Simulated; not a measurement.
Crystal: CsI.

```
Cs I
1.0
     4.56670    0.00000    0.00000
     0.00000    4.56670    0.00000
     0.00000    0.00000    4.56670
Cs I
1 1
Direct
  0.00000 0.00000 0.00000
  0.50000 0.50000 0.50000
```

```yaml
Program: an electronic-structure code
Task: relaxation of cell and atoms
Functional: RPBE
Dispersion: D4
Potentials_or_basis: all-electron LAPW, scalar-relativistic
Basis_error_allowed: 0.001 eV/atom
k_mesh: 6 × 6 × 6
Occupations: fermi-dirac, width 0.05 eV
Spin: no spin polarisation
```

At the start: volume 47.62 Å³/atom.

How do energy, volume and symmetry change on relaxing?

Over 5 steps the energy falls by 10.0 meV/atom and the volume is 51.51 Å³/atom (+8.2 %); space group Pm-3m (No. 221, to 0.05 Å).

The path:
```tsv
step	energy change (eV)	largest force (eV/Å)	volume (Å³)
1	0.0000	0.0000	95.24
2	-0.0107	0.0000	97.62
3	-0.0198	0.0000	102.34
4	-0.0199	0.0000	103.02
5	-0.0199	0.0000	103.02
```

Final structure:
```cif
data_structure
_symmetry_space_group_name_H-M 'P 1'
_symmetry_Int_Tables_number 1
_cell_length_a 4.6878
_cell_length_b 4.6878
_cell_length_c 4.6878
_cell_angle_alpha 90.000
_cell_angle_beta 90.000
_cell_angle_gamma 90.000
_cell_volume 103.02
loop_
_atom_site_label
_atom_site_type_symbol
_atom_site_fract_x
_atom_site_fract_y
_atom_site_fract_z
_atom_site_occupancy
Cs1 Cs 0.00000 0.00000 0.00000 1
I1 I 0.50000 0.50000 0.50000 1
```

The RPBE+D4 cell relaxation behind this (2 atoms in its input) took 16 s of wall time on one thread of Arm Neoverse V1, with a peak memory of 0.26 GiB. Command: `dft run input.yaml --threads 1 --pin off --max-ram 3072MiB --backend cpu --events-out ev --progress --plain --runs-dir out`. The host was shared, and the program was a development build.
